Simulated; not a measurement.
Crystal: Yb.

```
Yb
1.0
    -2.15148    2.15148    2.15148
     2.15148   -2.15148    2.15148
     2.15148    2.15148   -2.15148
Yb
1
Direct
  0.00000 0.00000 0.00000
```

This isn't the form of Yb at room conditions, which is fcc.

Base run:

| Quantity | Value |
| --- | --- |
| Program | unnamed code |
| Functional | LDA |
| Potentials or basis | all-electron LAPW, scalar-relativistic |
| Cutoff | 185 eV (chosen from the basis error) |
| Basis error allowed | 0.001 eV/atom |
| k mesh | 9 × 9 × 9 |
| Occupations | fermi-dirac, width 0.05 eV |
| Spin | collinear spin, ferromagnetic start |
| Starting moments | [1.0] μB |

Its results: pressure -4.6 GPa; net moment 0.00 μB per cell.

Problem. The run is repeated on the same cell with these changes: functional from LDA to r2SCAN. What comes out?

Solution. Pressure -2.6 GPa; net moment 0.00 μB per cell.

Caveats: an open f shell can end in a state above the lowest; the starting moments weren't kept.

Wall time of the runs: LDA band structure, 13 s; r2SCAN band structure, 37 s. They ran on 2 threads of Arm Neoverse V2. Each time covers all that its run computed. The hosts were shared, and the program was a development build.
